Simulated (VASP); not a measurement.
# Cr (P6_3/mmc) in VASP: further runs, part 2 of 2

VASP 6.6.1.

## Step 3: Relaxation of cell and atoms, PBE

Contents of INCAR:

```
PREC = Accurate
ENCUT = 600
EDIFF = 1E-7
ISMEAR = 0
SIGMA = 0.1
LREAL = False
LASPH = True
NELM = 100
ALGO = Fast
ISIF = 3
LWAVE = False
LCHARG = False
GGA = PE
IBRION = 2
NSW = 100
EDIFFG = -0.005
```

Contents of KPOINTS:

```
regular mesh
0
Gamma
  21 21 10
```

Contents of POSCAR:

```
Cr
1.0
    2.4880302131      0.0000000000      0.0000000000
   -1.2440151066      2.1546973700      0.0000000000
    0.0000000000      0.0000000000      4.4409523558
Cr
2
Direct
    0.3333333333      0.6666666667      0.2500000000
    0.6666666667      0.3333333333      0.7500000000
```

Potentials or basis: VASP PAW PBE potentials, release 64 (Cr_pv).

Run with:

```sh
$ cat potpaw_PBE.64/Cr_pv/POTCAR > POTCAR
$ mpirun -np 1 vasp_std > vasp.out
```

OUTCAR:

```text
PREC = Accurate
   ENCUT = 600
   EDIFF = 1E-7
   ISMEAR = 0
   LREAL = False
   LASPH = True
   NELM = 100
   ISIF = 3
   GGA = PE
   IBRION = 2
   NSW = 100
   EDIFFG = -0.005

 ion  position               nearest neighbor table
   1  0.333  0.667  0.250-   2 2.64   2 2.64   2 2.64   2 2.64   2 2.64   2 2.64
   2  0.667  0.333  0.750-   1 2.64   1 2.64   1 2.64   1 2.64   1 2.64   1 2.64

  LATTYP: Found a hexagonal cell.
 ALAT       =     2.4880302131
 C/A-ratio  =     1.7849270207

  Lattice vectors:

 A1 = (   2.4880302131,   0.0000000000,   0.0000000000)
 A2 = (  -1.2440151066,   2.1546973700,   0.0000000000)
 A3 = (   0.0000000000,   0.0000000000,   4.4409523558)

Analysis of symmetry for initial positions (statically):
=====================================================================
 Subroutine PRICEL returns:
 Original cell was already a primitive cell.

 Routine SETGRP: Setting up the symmetry group for a
 hexagonal supercell.

 Subroutine GETGRP returns: Found 24 space group operations
 (whereof 12 operations were pure point group operations)
 out of a pool of 24 trial point group operations.

The static configuration has the point symmetry D_3d.
 The point group associated with its full space group is D_6h.

Analysis of symmetry for dynamics (positions and initial velocities):
=====================================================================
 Subroutine PRICEL returns:
 Original cell was already a primitive cell.

 Routine SETGRP: Setting up the symmetry group for a
 hexagonal supercell.

 Subroutine GETGRP returns: Found 24 space group operations
 (whereof 12 operations were pure point group operations)
 out of a pool of 24 trial point group operations.

The dynamic configuration has the point symmetry D_3d.
 The point group associated with its full space group is D_6h.

[... 123 lines left out ...]
   GGA     = PE    functional components
   LHFCALC =     F    Hartree Fock is set to
   AEXX    =    0.0000 exact exchange contribution
   IVDW    =     0    specifies the selected vdW correction
   LEPSILON=     F    determine dielectric tensor
   LRPA    =     F    only Hartree local field effects (RPA)
 conjugate gradient relaxation of ions
 non-spin polarized calculation
 RMM-DIIS sequential band-by-band and
 Gauss-broadening in eV      SIGMA  =   0.10
  energy-cutoff  :      600.00
  volume of cell :       23.81
 maximum number of plane-waves:       825
 NGX is ok and might be reduce to    20
   NGX =  9   NGY =  9   NGZ = 17

--------------------------------------- Ionic step        1  -------------------------------------------

 number of electron      24.0000018 magnetization

 Free energy of the ion-electron system (eV)
  ---------------------------------------------------
  ext. energy  EPLUGINS =         0.00000000
  ---------------------------------------------------
  free energy    TOTEN  =       -18.23180406 eV

  energy without entropy =      -18.21660721  energy(sigma->0) =      -18.22420564

------------------------ aborting loop because EDIFF is reached ----------------------------------------

  FORCE on cell =-STRESS in cart. coord.  units (eV):
  Direction    XX          YY          ZZ          XY          YZ          ZX
  --------------------------------------------------------------------------------------
  -------------------------------------------------------------------------------------
  Total       -0.1569657     -0.1569657      0.0480931      0.0000000      0.0000000      0.0000000
  in kB      -10.5632439    -10.5632439      3.2365005      0.0000000      0.0000000      0.0000000
  external PRESSURE =      -5.9633291 kB  Pullay stress =       0.0000000 kB
[... 239 lines left out ...]
--------------------------------------- Ionic step        8  -------------------------------------------

 number of electron      24.0000019 magnetization

 Free energy of the ion-electron system (eV)
  ---------------------------------------------------
  ext. energy  EPLUGINS =         0.00000000
  ---------------------------------------------------
  free energy    TOTEN  =       -18.23216990 eV

  energy without entropy =      -18.21710168  energy(sigma->0) =      -18.22463579

 E-fermi :  10.4082     XC(G=0): -13.4822

 val. band max:       10.4074753390   @ k =   0.0952   0.0476   0.2000
 cond. band min:      10.4135931882   @ k =   0.0476  -0.0000   0.1000
 fundamental gap:      0.0061178492
 Fermi energy:        10.4081998398

 k-point     1 :       0.0000    0.0000    0.0000
  band No.  band energies     occupation
      1     -32.8548      2.00000
      2     -32.1916      2.00000
      3     -32.0236      2.00000
      4     -32.0236      2.00000
      5     -31.9608      2.00000
      6     -31.9608      2.00000
[... 433 lines left out ...]
      3     -32.3914      2.00000
      4     -32.2136      2.00000
      5     -32.1446      2.00000
      6     -32.0681      2.00000
[... 8 lines left out ...]
     15      11.5948      0.00000
     16      11.9243      0.00000

 [... further k-points ...]
[... 5 lines left out ...]
  --------------------------------------------------------------------------------------
  -------------------------------------------------------------------------------------
  Total       -0.0022565     -0.0022565     -0.0060604      0.0000000     -0.0000000      0.0000000
  in kB       -0.1520042     -0.1520042     -0.4082500      0.0000000     -0.0000000      0.0000000
  external PRESSURE =      -0.2374195 kB  Pullay stress =       0.0000000 kB
[... 17 lines left out ...]
  FREE ENERGIE OF THE ION-ELECTRON SYSTEM (eV)
  ---------------------------------------------------
  free  energy   TOTEN  =       -18.2321699023 eV

  energy  without entropy=      -18.2171016804  energy(sigma->0) =      -18.22463579

 reached required accuracy - stopping structural energy minimisation
```

Run time: 4.7 min. Hardware: 1 thread of Intel Xeon 6975P-C (Granite Rapids), shared host; peak memory 0.24 GiB.

Results:

- Free energy: -18.2322 eV
- Relaxed volume: 11.89 Å³/atom
- Relaxed cell: a = 2.483 Å, b = 2.483 Å, c = 4.454 Å, α = 90.00°, β = 90.00°, γ = 120.00°
- Space group after relaxing (to 0.05 Å): P6_3/mmc (No. 194)
- Energy gained by relaxing: 0.2 meV/atom
- Ionic steps: 8
- Pressure after relaxing: 0.0 GPa
- Band gap on the k mesh: none (metal or under the smearing width)

The path:
| step | energy change (eV) | largest force (eV/Å) | pressure (GPa) | volume (Å³) |
| --- | --- | --- | --- | --- |
| 1 | 0.0000 | 0.0000 | -0.60 | 23.81 |
| 2 | 0.0002 | 0.0000 | 1.31 | 23.66 |
| 3 | -0.0002 | 0.0000 | 0.36 | 23.74 |
| 4 | -0.0003 | 0.0000 | 0.08 | 23.78 |
| 5 | -0.0004 | 0.0000 | 0.14 | 23.77 |
| 6 | -0.0004 | 0.0000 | 0.11 | 23.77 |
| 7 | -0.0004 | 0.0000 | -0.10 | 23.79 |
| 8 | -0.0004 | 0.0000 | -0.02 | 23.78 |

Final structure:
```
CELL_PARAMETERS angstrom
2.48323 0.00000 0.00000
-1.24161 2.15054 0.00000
0.00000 0.00000 4.45372
ATOMIC_POSITIONS crystal
Cr 0.33333 0.66667 0.25000
Cr 0.66667 0.33333 0.75000
```

Levels at points of the mesh, in eV from the Fermi level:
| k point | band 9 | band 10 | band 11 | band 12 | band 13 | band 14 | band 15 | band 16 |
| --- | --- | --- | --- | --- | --- | --- | --- | --- |
| (0.00, 0.00, 0.00) | -1.24 | -0.35 | -0.35 | -0.28 | -0.03 | -0.03 | 1.08 | 1.08 |
| (0.00, 0.00, 0.50) | -1.63 | -1.63 | -0.33 | -0.33 | -0.33 | -0.33 | 1.79 | 1.79 |

Caveat: the run has no spin polarisation.

## Step 4: Single point, PBE

Contents of INCAR:

```
SYSTEM = Cr
PREC = Accurate
ENCUT = 520
EDIFF = 1E-6
ISMEAR = 0
SIGMA = 0.1
LREAL = .FALSE.
LASPH = .TRUE.
NELM = 100
ALGO = Fast
ISIF = 2
LWAVE = .FALSE.
LCHARG = .FALSE.
GGA = PE
NBANDS = 19
```

Contents of KPOINTS:

```
Automatic mesh
0
G
  21 21 10
  0 0 0
```

Contents of POSCAR:

```
Cr
1.0
    2.4849820546      0.0000000000      0.0000000000
   -1.2424910273      2.1520575872      0.0000000000
    0.0000000000      0.0000000000      4.4557650231
Cr
2
Direct
    0.3333333333      0.6666666667      0.2500000000
    0.6666666667      0.3333333333      0.7500000000
```

Run with:

```sh
$ cat potpaw_PBE.64/Cr_pv/POTCAR > POTCAR
$ mpirun -np 1 vasp_std > vasp.out
```

Wall time 55 s (1 thread of Intel Xeon 6975P-C (Granite Rapids), shared host); peak memory 0.21 GiB.

It converged, with:

```yaml
Free_energy: -18.2325 eV
Pressure: -0.4 GPa
Band_gap_on_the_k_mesh: none (metal or under the smearing width)
```

Stress tensor (GPa, compression positive):
```
-0.38  0.00  0.00
 0.00 -0.38  0.00
 0.00  0.00 -0.56
```

Levels at points of the mesh, in eV from the Fermi level:
| k point | band 9 | band 10 | band 11 | band 12 | band 13 | band 14 | band 15 | band 16 |
| --- | --- | --- | --- | --- | --- | --- | --- | --- |
| (0.00, 0.00, 0.00) | -1.23 | -0.35 | -0.35 | -0.28 | -0.03 | -0.03 | 1.07 | 1.07 |
| (0.00, 0.00, 0.50) | -1.62 | -1.62 | -0.33 | -0.33 | -0.33 | -0.33 | 1.78 | 1.78 |

Caveat: the run has no spin polarisation.

## Step 5: Single point, PBE

This run uses another cell than the first one, of 10.84 Å³/atom, 0.910 times its volume.

Contents of INCAR:

```
SYSTEM = Cr
  PREC = Accurate
  ENCUT = 520
  EDIFF = 1E-6
  ISMEAR = 0
  SIGMA = 0.1
  LREAL = .False.
  LASPH = .True.
  NELM = 100
  ALGO = Normal
  ISIF = 2
  LWAVE = .False.
  LCHARG = .False.
  GGA = PE
  NBANDS = 19
```

Contents of KPOINTS:

```
Automatic mesh
0
Gamma
  21 21 10
  0 0 0
```

Contents of POSCAR:

```
Cr
1.0
    2.4147676694      0.0000000000      0.0000000000
   -1.2073838347      2.0912501459      0.0000000000
    0.0000000000      0.0000000000      4.2939746956
Cr
2
Direct
    0.3333333333      0.6666666667      0.2500000000
    0.6666666667      0.3333333333      0.7500000000
```

Run with:

```sh
$ cat potpaw_PBE.64/Cr_pv/POTCAR > POTCAR
$ mpirun -np 1 vasp_std > vasp.out
```

Wall time 37 s (1 thread of Intel Xeon 6975P-C (Granite Rapids), shared host); peak memory 0.2 GiB.

It converged, with:

```yaml
Free_energy: -18.0711 eV
Pressure: 26.4 GPa
Band_gap_on_the_k_mesh: none (metal or under the smearing width)
```

Levels at points of the mesh, in eV from the Fermi level:
| k point | band 10 | band 11 | band 12 | band 13 | band 14 | band 15 |
| --- | --- | --- | --- | --- | --- | --- |
| (0.00, 0.00, 0.00) | -0.44 | -0.44 | -0.06 | -0.05 | -0.05 | 1.17 |
| (0.00, 0.00, 0.50) | -1.77 | -0.41 | -0.41 | -0.41 | -0.41 | 2.02 |

Caveat: so large a pressure means that the cell lies far from this level's equilibrium, or that cutoff or potentials fall short; the run has no spin polarisation. Spin polarisation is off, so any magnetic state and its effect on volume and gap are missing.

## Step 6: Relaxation of shape and atoms at fixed volume, PBE

This run uses another cell than the first one, of 10.84 Å³/atom, 0.910 times its volume.

Contents of INCAR:

```
PREC = Accurate
ENCUT = 600
EDIFF = 1E-6
ISMEAR = 0
SIGMA = 0.1
LREAL = False
LASPH = True
NELM = 100
ALGO = Fast
ISIF = 4
LWAVE = False
LCHARG = False
GGA = PE
IBRION = 2
NSW = 50
EDIFFG = -0.01
```

Contents of KPOINTS:

```
regular mesh
0
Gamma
  21 21 10
```

Contents of POSCAR:

```
Cr
1.0
    2.4126218696      0.0000000000      0.0000000000
   -1.2063109348      2.0893918287      0.0000000000
    0.0000000000      0.0000000000      4.3016162641
Cr
2
Direct
    0.3333333333      0.6666666667      0.2500000000
    0.6666666667      0.3333333333      0.7500000000
```

Potentials or basis: VASP PAW PBE potentials, release 64 (Cr_pv).

Run with:

```sh
$ cat potpaw_PBE.64/Cr_pv/POTCAR > POTCAR
$ mpirun -np 1 vasp_std > vasp.out
```

Run time: 2.2 min. Hardware: 1 thread of Intel Xeon Platinum 8559C (Emerald Rapids), shared host; peak memory 0.22 GiB.

Results (log left out):

```
Free energy               : -18.0708 eV
Energy gained by relaxing : 0.1 meV/atom
Ionic steps               : 3
Pressure after relaxing   : 26.4 GPa
Band gap on the k mesh    : none (metal or under the smearing width)
```

Stress tensor (GPa, compression positive):
```
26.48  0.00  0.00
 0.00 26.48  0.00
 0.00  0.00 26.37
```

Step by step:
```
step  energy change (eV)  largest force (eV/Å)  pressure (GPa)  volume (Å³)
   1              0.0000                0.0000           26.39        21.68
   2             -0.0001                0.0000           26.46        21.68
   3             -0.0001                0.0000           26.45        21.68
```

Final structure:
```
Cr
1.0
     2.41453    0.00000    0.00000
    -1.20727    2.09105    0.00000
     0.00000    0.00000    4.29481
Cr
2
Direct
  0.33333 0.66667 0.25000
  0.66667 0.33333 0.75000
```

Levels at points of the mesh, in eV from the Fermi level:
| k point | band 10 | band 11 | band 12 | band 13 | band 14 | band 15 |
| --- | --- | --- | --- | --- | --- | --- |
| (0.00, 0.00, 0.00) | -0.44 | -0.44 | -0.06 | -0.05 | -0.05 | 1.17 |
| (0.00, 0.00, 0.50) | -1.77 | -0.41 | -0.41 | -0.41 | -0.41 | 2.02 |

Caveat: the run has no spin polarisation.

## Step 7: Single point, PBE

This run uses another cell than the first one, of 11.20 Å³/atom, 0.940 times its volume.

Contents of INCAR:

```
PREC     = Accurate       # precision mode
ENCUT    = 520            # plane-wave cutoff, eV
EDIFF    = 1E-6           # SCF threshold, eV
ISMEAR   = 0              # smearing method
SIGMA    = 0.1            # smearing width, eV
LREAL    = False          # projectors in reciprocal space
LASPH    = True           # aspherical terms in the spheres
NELM     = 100            # most SCF steps
ALGO     = Fast           # electronic algorithm
ISIF     = 2              # what is computed and relaxed
LWAVE    = False          # write WAVECAR
LCHARG   = True           # write CHGCAR
GGA      = PE             # functional
LELF     = True           # ELF
LVHAR    = True         
NBANDS   = 19             # bands
```

Contents of KPOINTS:

```
Automatic mesh
0
Gamma
  21 21 10
```

Contents of POSCAR:

```
Cr
1.0
    2.4388480750      0.0000000000      0.0000000000
   -1.2194240375      2.1121043889      0.0000000000
    0.0000000000      0.0000000000      4.3483766260
Cr
2
Direct
    0.3333333333      0.6666666667      0.2500000000
    0.6666666667      0.3333333333      0.7500000000
```

Run with:

```sh
$ cat potpaw_PBE.64/Cr_pv/POTCAR > POTCAR
$ mpirun -np 1 vasp_std > vasp.out
```

Run time: 60 s. Hardware: 1 thread of Intel Xeon Platinum 8559C (Emerald Rapids), shared host; peak memory 0.2 GiB.

It converged, with:

* Free energy: -18.1657 eV
* Pressure: 16.2 GPa
* Band gap on the k mesh: none (metal or under the smearing width)

Stress tensor (GPa, compression positive):
```
16.28  0.00  0.00
 0.00 16.28  0.00
 0.00  0.00 16.14
```

Levels at points of the mesh, in eV from the Fermi level:
```csv
k point,band 10,band 11,band 12,band 13,band 14,band 15
"(0.00, 0.00, 0.00)",-0.41,-0.41,-0.14,-0.04,-0.04,1.13
"(0.00, 0.00, 0.50)",-1.72,-0.38,-0.38,-0.38,-0.38,1.94
```

Caveat: so large a pressure means that the cell lies far from this level's equilibrium, or that cutoff or potentials fall short; the run has no spin polarisation. Spin polarisation is off, so any magnetic state and its effect on volume and gap are missing.

## Step 8: The runs side by side

| task | cell | cutoff (eV) | gap on the mesh (eV) | pressure (GPa) |
| --- | --- | --- | --- | --- |
| single point | P6_3/mmc, 11.91 Å³/atom | 520 | none | -0.4 |
| relaxation of cell and atoms | relaxed | 600 | none | 0.0 |
| single point | P6_3/mmc, 10.84 Å³/atom | 520 | none | 26.4 |
| relaxation of shape and atoms at fixed volume | relaxed at fixed volume | 600 | none | 26.4 |
| single point | P6_3/mmc, 11.2 Å³/atom | 520 | none | 16.2 |

Alike in all rows: level PBE; potentials or basis VASP PAW PBE potentials, release 64 (Cr_pv); no spin polarisation; k mesh 21 × 21 × 10; smearing gaussian 0.1 eV.

Every run on the cell as given and a fine mesh finds a metal.

Caveats: the run has no spin polarisation; so large a pressure means that the cell lies far from this level's equilibrium, or that cutoff or potentials fall short (some runs).

Total energies depend on the potentials used, so only differences within one code and one set of settings carry meaning.
